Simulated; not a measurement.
# ScBi (Fm-3m): convergence with smearing width

Aim: find how far smearing width must go before the results for ScBi settle, at LDA. This setting moves, with any that are tied to it; all else stays.

Everything below comes from runs of the program. Logs are shortened: lines on timing, memory, paths and dates and some standing lists are left out, and cuts for length are marked.

### Step 1. Starting point

It takes space group Fm-3m (No. 225, cubic). Conventional cell: a = 6.024 Å, b = 6.024 Å, c = 6.024 Å, α = 90.00°, β = 90.00°, γ = 90.00°. Around Bi (site symmetry m-3m) lie 6 Sc at 3.01 Å. Around Sc (site symmetry m-3m) lie 6 Bi at 3.01 Å.

The cell comes from a database or a generator and needn't be the stable form of this composition.

### Step 2. With smearing width 0.3 eV

The input, input.yaml:

```yaml
crystal:
  lattice:
    - [0.0, 3.0120973178, 3.0120973178]
    - [3.0120973178, 0.0, 3.0120973178]
    - [3.0120973178, 3.0120973178, 0.0]
  atoms:
    - { symbol: Bi, position: [0.0, 0.0, 0.0] }
    - { symbol: Sc, position: [0.5, 0.5, 0.5] }
kpoints:
  mp_grid: { grid: [8, 8, 8] }
scf:
  occupations: { method: fermi_dirac, width: 0.3 }
hamiltonian:
  xc: lda
  pseudopotentials: { kind: all_electron, lapw: { basis_error: 0.001 } }
output:
  forces: true
  stress: true
  eigenvalues: true
```

Potentials or basis: all-electron LAPW, scalar-relativistic.

Started as:

```sh
> dft run input.yaml --threads 1 --pin off --max-ram 3072MiB --backend cpu --events-out ev --progress --plain --runs-dir out
```

The log of the run:

```text
Warning: RAYON_NUM_THREADS=1 ignored (pool sized by the plan → 1); use --threads N
LAPW: plane waves up to 7.330 Å⁻¹, error target 1.0e-3 eV per atom; small_component_spin mean_spin; Sc in spheres of 1.452 Å, 11 of its electrons in bands, Dirac shells []; Bi in spheres of 1.560 Å, 37 of its electrons in bands, Dirac shells [] (how accurate: hamiltonian.pseudopotentials.lapw.basis_error, Limitations)
band count auto-derived: 31 (N_el = 48.0; filled up to band 24; 29 by the electrons, moments and atoms)
Engine: dft, x86_64-unknown-linux-gnu
Pseudopotentials: kind: all_electron
Pseudopotential: Bi, LAPW, valence charge 37, lapw/all_electron/scalar/gaussian/Bi, Koelling and Harmon's equation, gaussian nucleus
Pseudopotential: Sc, LAPW, valence charge 11, lapw/all_electron/scalar/gaussian/Sc, Koelling and Harmon's equation, gaussian nucleus
Functional definition: SPW92
  exchange = slater_x
  correlation = pw_c
Crystal: 2 atoms, lattice volume = 54.656 Å³
Basis set: ecut = 204.70850184548846 eV, 339 PW (Γ), exchange–correlation at level 2
Bands: 31, of which v1, the nominal top of the filled ones, is band 24 counted from 1 (23 counted from 0)
Symmetry: 48 space group operations
Space group: Fm-3m (ITA 225), of the structure as read, at distance tolerance 3.8e-5 Å
k-points: 29 of 512
Non-local potential: Bi, projectors of the file, none
Non-local potential: Sc, projectors of the file, none
Initial density: superposition of atomic densities (chi_scale 0.1, normalization cell, long waves kept (reshape's long-wave potential 0.00 eV rms))
Initial wavefunctions: plane waves of lowest kinetic energy (no species holds an atomic orbital)
Functional: x = slater, c = lda
iter 1 solved again at ethr=5.59e-4 eV; its pass at ethr=1.00e-1 eV (dr2=2.69e-1 eV) is discarded
SCF iter   1: F=—  HF=-606146.048137 eV  |F-HF|=—  |Δ(HF+E_count)|=         —  Δρ=1.66e-2  dr2=2.69e-1  ethr=5.59e-4  ⟨swp⟩=2.4  Hψ=5655  notcnv=0
preconditioner: auto → Kerker (q_TF=auto, 2.670 Å⁻¹)  [metal: Δε(μ)=0.022 eV  Ē_g=7.708 eV  σ=0.300 eV  W_gap=0.02  n_scr=14 (ndim 8)  ℏωp=14.2 eV  f_vac=0.000  D(μ)=0.59/eV (n_scr^D=0)]
SCF iter   2: F=—  HF=-606145.973252 eV  |F-HF|=—  |Δ(HF+E_count)|=   7.49e-2  Δρ=8.79e-3  dr2=6.62e-2  ethr=5.59e-4  ⟨swp⟩=2.2  Hψ=2764  notcnv=0
SCF iter   3: F=—  HF=-606145.974460 eV  |F-HF|=—  |Δ(HF+E_count)|=   1.21e-3  Δρ=7.68e-3  dr2=6.58e-2  ethr=1.38e-4  ⟨swp⟩=2.0  Hψ=2764  notcnv=0
iter 4 solved again at ethr=3.36e-6 eV; its pass at ethr=1.37e-4 eV (dr2=1.61e-3 eV) is discarded
SCF iter   4: F=—  HF=-606145.967815 eV  |F-HF|=—  |Δ(HF+E_count)|=   6.65e-3  Δρ=1.61e-3  dr2=1.61e-3  ethr=3.36e-6  ⟨swp⟩=2.0  Hψ=4484  notcnv=0
SCF iter   5: F=—  HF=-606145.965918 eV  |F-HF|=—  |Δ(HF+E_count)|=         —  Δρ=1.08e-3  dr2=1.22e-3  ethr=3.36e-6  ⟨swp⟩=2.9  Hψ=2820  notcnv=0
the basis was enlarged: its passes take 28.1 KiB over the memory plan, 1 of 1 planned eigensolver slots
SCF iter   6: F=—  HF=-606145.965609 eV  |F-HF|=—  |Δ(HF+E_count)|=   3.09e-4  Δρ=4.34e-4  dr2=1.56e-4  ethr=2.54e-6  ⟨swp⟩=2.0  Hψ=2764  notcnv=0
SCF iter   7: F=—  HF=-606145.965546 eV  |F-HF|=—  |Δ(HF+E_count)|=   6.32e-5  Δρ=2.72e-4  dr2=6.14e-5  ethr=3.25e-7  ⟨swp⟩=2.0  Hψ=2764  notcnv=0
SCF iter   8: F=—  HF=-606145.965546 eV  |F-HF|=—  |Δ(HF+E_count)|=   1.42e-7  Δρ=3.42e-5  dr2=7.98e-7  ethr=1.28e-7  ⟨swp⟩=2.1  Hψ=2766  notcnv=0
SCF iter   9: F=-606145.965545 eV  HF=-606145.965545 eV  |F-HF|=2.35e-8  |Δ(HF+E_count)|=   1.85e-7  Δρ=1.09e-5  dr2=8.91e-8  ethr=1.66e-9  ⟨swp⟩=2.4  Hψ=2785  notcnv=0
SCF 1 converged in 9 iterations: F = -606145.965545 eV  dr2 = 8.91e-8
SCF converged after 9 iterations
Free energy (F): -606145.965545 eV
Harris-Foulkes:  -606145.965545 eV  (|F-HF|=2.35e-8)
Internal energy: -606145.700013 eV  (E = F + TS)
E sigma→0 (E₀):  -606145.832779 eV
Entropy (-TS):   -0.265532 eV (-132.766 meV/atom)
Fermi energy:    12.897027 eV
--- Per-component energies (eV) ---
  E_band       = -2820.984509
  E_kinetic    = 698392.102836
  E_xc         = -11509.569138
  E_electrostatic = -1293028.233711  (all electrons and nuclei)
  E_smearing   = -0.265532  (= −TS)
  E_closure    = 0.000000  (closes the sum)
  E_atoms      = -606134.696133  (free atoms, spherical and without spin; not in F)
  Σ components = -606145.965545   (vs F -606145.965545, Δ=0.00e0)
  Basis errors (estimates in eV, not in F): energy 2.8e-4 per atom: plane waves 2.4e-4 (1.3e-4 summed), levels above the bands 8.4e-12, relativity 5.9e-9, radial functions 4.0e-5, core shells 1.4e-7; eigenvalues (radial functions only) 1.9e-6; not estimated: angular momenta, meshes, grids; target (lapw.basis_error) 1.0e-3; muffin-tin radii Sc 1.452 Å, Bi 1.560 Å
--- Forces (eV/Å), atoms counted from 1 ---
  atom   1  Bi    -0.00000000    -0.00000000     0.00000000
  atom   2  Sc    -0.00000000     0.00000000     0.00000000
  max |Σ_I F_I| component: 2.64e-30 eV/Å
--- Stress (GPa, compression-positive) ---
       -4.123980      -0.000000       0.000000
       -0.000000      -4.123980       0.000000
        0.000000       0.000000      -4.123980
  P = ⅓ Tr σ = -4.1240 GPa (-41.240 kbar)
--- Band table (eV; the first three rows and the last of 29) ---
  k-point 0: bands = ["-139.5864", "-134.8229", "-134.8229", "-134.8229", "-134.8207", "-134.8207", "-134.8207", "-134.8179", "-77.7007", "-77.7007", "-77.7007", "-36.6359", "-15.5315", "-15.5315", "-15.5315", "-9.1606", "-9.1606", "-9.1047", "-9.1047", "-9.1047", "1.2618", "13.6508", "13.6508", "13.6508", "14.0621", "14.0621", "14.1469", "14.1469", "14.1469", "16.1410", "19.8733"]
  k-point 1: bands = ["-139.5864", "-134.8229", "-134.8229", "-134.8229", "-134.8207", "-134.8207", "-134.8207", "-134.8179", "-77.7007", "-77.7007", "-77.7007", "-36.6356", "-15.5365", "-15.5333", "-15.5333", "-9.1566", "-9.1566", "-9.1035", "-9.1023", "-9.1023", "1.4032", "12.2936", "12.9391", "12.9391", "13.8247", "13.8247", "14.1144", "15.3264", "15.3264", "17.4273", "19.9000"]
  k-point 2: bands = ["-139.5864", "-134.8229", "-134.8229", "-134.8229", "-134.8207", "-134.8207", "-134.8207", "-134.8179", "-77.7007", "-77.7007", "-77.7007", "-36.6350", "-15.5486", "-15.5378", "-15.5378", "-9.1472", "-9.1472", "-9.1004", "-9.0963", "-9.0963", "1.7853", "10.4038", "12.0819", "12.0819", "14.0785", "14.0785", "14.2187", "16.5344", "16.5344", "17.8042", "20.6496"]
  k-point 28: bands = ["-139.5864", "-134.8229", "-134.8229", "-134.8229", "-134.8207", "-134.8207", "-134.8207", "-134.8179", "-77.7007", "-77.7007", "-77.7007", "-36.6336", "-15.5501", "-15.5501", "-15.5497", "-9.1597", "-9.1361", "-9.0947", "-9.0947", "-9.0755", "2.6262", "10.1380", "10.1380", "10.6480", "14.4823", "14.4823", "14.7899", "14.8774", "15.2238", "19.7315", "20.0823"]
```

Run time: 10 s. Hardware: 1 thread of Intel Xeon Platinum 8259CL at 2.50GHz (Skylake/Cascade Lake), shared host; peak memory 0.33 GiB.

Results:

| Item | Value |
| --- | --- |
| Free energy | -606145.9655 eV |
| Pressure | -4.1 GPa |
| Band gap on the k mesh | none (metal or under the smearing width) |

### Step 3. With smearing width 0.2 eV

Changes to input.yaml since step 2:

```diff
@@ -11,3 +11,3 @@
 scf:
-  occupations: { method: fermi_dirac, width: 0.3 }
+  occupations: { method: fermi_dirac, width: 0.2 }
 hamiltonian:
```

Potentials or basis: all-electron LAPW, scalar-relativistic.

Started as:

```sh
> dft run input.yaml --threads 1 --pin off --max-ram 3072MiB --backend cpu --events-out ev --progress --plain --runs-dir out
```

Wall time 13 s (1 thread of Intel Xeon Platinum 8259CL at 2.50GHz (Skylake/Cascade Lake), shared host); peak memory 0.33 GiB.

What came out:

- Free energy: -606145.9029 eV
- Pressure: -4.4 GPa
- Band gap on the k mesh: none (metal or under the smearing width)

### Step 4. With smearing width 0.15 eV

Changes to input.yaml since step 3:

```diff
@@ -11,3 +11,3 @@
 scf:
-  occupations: { method: fermi_dirac, width: 0.2 }
+  occupations: { method: fermi_dirac, width: 0.15 }
 hamiltonian:
```

Started as:

```sh
> dft run input.yaml --threads 1 --pin off --max-ram 3072MiB --backend cpu --events-out ev --progress --plain --runs-dir out
```

It took 11 s on 1 thread of Intel Xeon Platinum 8259CL at 2.50GHz (Skylake/Cascade Lake), shared host; peak memory 0.33 GiB.

Results:

- Free energy: -606145.8868 eV
- Pressure: -4.5 GPa
- Band gap on the k mesh: none (metal or under the smearing width)

### Step 5. With smearing width 0.1 eV

Changes to input.yaml since step 4:

```diff
@@ -11,3 +11,3 @@
 scf:
-  occupations: { method: fermi_dirac, width: 0.15 }
+  occupations: { method: fermi_dirac, width: 0.1 }
 hamiltonian:
```

Started as:

```sh
> dft run input.yaml --threads 1 --pin off --max-ram 3072MiB --backend cpu --events-out ev --progress --plain --runs-dir out
```

Run time: 13 s. Hardware: 1 thread of Intel Xeon Platinum 8259CL at 2.50GHz (Skylake/Cascade Lake), shared host; peak memory 0.33 GiB.

What came out:

```
Free energy            : -606145.8766 eV
Pressure               : -4.5 GPa
Band gap on the k mesh : none (metal or under the smearing width)
```

### Step 6. With smearing width 0.05 eV

Changes to input.yaml since step 5:

```diff
@@ -11,3 +11,3 @@
 scf:
-  occupations: { method: fermi_dirac, width: 0.1 }
+  occupations: { method: fermi_dirac, width: 0.05 }
 hamiltonian:
```

Potentials or basis: all-electron LAPW, scalar-relativistic.

Started as:

```sh
> dft run input.yaml --threads 1 --pin off --max-ram 3072MiB --backend cpu --events-out ev --progress --plain --runs-dir out
```

It took 12 s on 1 thread of Intel Xeon Platinum 8259CL at 2.50GHz (Skylake/Cascade Lake), shared host; peak memory 0.32 GiB.

Results:

```
Free energy            : -606145.8699 eV
Pressure               : -4.5 GPa
Band gap on the k mesh : none (metal or under the smearing width)
```

### Step 7. With smearing width 0.025 eV

Changes to input.yaml since step 6:

```diff
@@ -11,3 +11,3 @@
 scf:
-  occupations: { method: fermi_dirac, width: 0.05 }
+  occupations: { method: fermi_dirac, width: 0.025 }
 hamiltonian:
```

Started as:

```sh
> dft run input.yaml --threads 1 --pin off --max-ram 3072MiB --backend cpu --events-out ev --progress --plain --runs-dir out
```

Run time: 9 s. Hardware: 1 thread of Intel Xeon Platinum 8259CL at 2.50GHz (Skylake/Cascade Lake), shared host; peak memory 0.33 GiB.

The run converged. Its results:

```
Free energy            : -606145.8677 eV
Pressure               : -4.4 GPa
Band gap on the k mesh : none (metal or under the smearing width)
```

### Step 8. With smearing width 0.01 eV

Changes to input.yaml since step 7:

```diff
@@ -11,3 +11,3 @@
 scf:
-  occupations: { method: fermi_dirac, width: 0.025 }
+  occupations: { method: fermi_dirac, width: 0.01 }
 hamiltonian:
```

Started as:

```sh
> dft run input.yaml --threads 1 --pin off --max-ram 3072MiB --backend cpu --events-out ev --progress --plain --runs-dir out
```

Run time: 9.2 s. Hardware: 1 thread of Intel Xeon Platinum 8259CL at 2.50GHz (Skylake/Cascade Lake), shared host; peak memory 0.32 GiB.

Results (log left out):

* Free energy: -606145.8669 eV
* Pressure: -4.4 GPa
* Band gap on the k mesh: none (metal or under the smearing width)

### Step 9. Result

```
smearing width  energy less the tightest run, at zero smearing (meV/atom)  pressure (GPa)  SCF cycles  CPU time (s)  peak memory (GiB)
        0.3 eV                                                      16.97           -4.12           9            10               0.33
        0.2 eV                                                       2.07           -4.41           9            13               0.33
       0.15 eV                                                      -0.55           -4.47           9            11               0.33
        0.1 eV                                                      -0.85           -4.48           9            13               0.33
       0.05 eV                                                      -0.26           -4.47           7            12               0.32
      0.025 eV                                                      -0.07           -4.45           7             9               0.33
       0.01 eV                                                       0.00           -4.44           7           9.2               0.32
```

Against the tightest run, the energy stays within 1 meV/atom from 0.15 eV on; the pressure stays within 0.1 GPa from 0.2 eV on. Narrower smearing needs a denser k mesh, so at a fixed mesh the narrowest width isn't the most accurate. The tightest run that finished is the yardstick and may itself not be fully converged.

Caveats: spin-orbit coupling is left out, which moves the levels of the heavy elements.
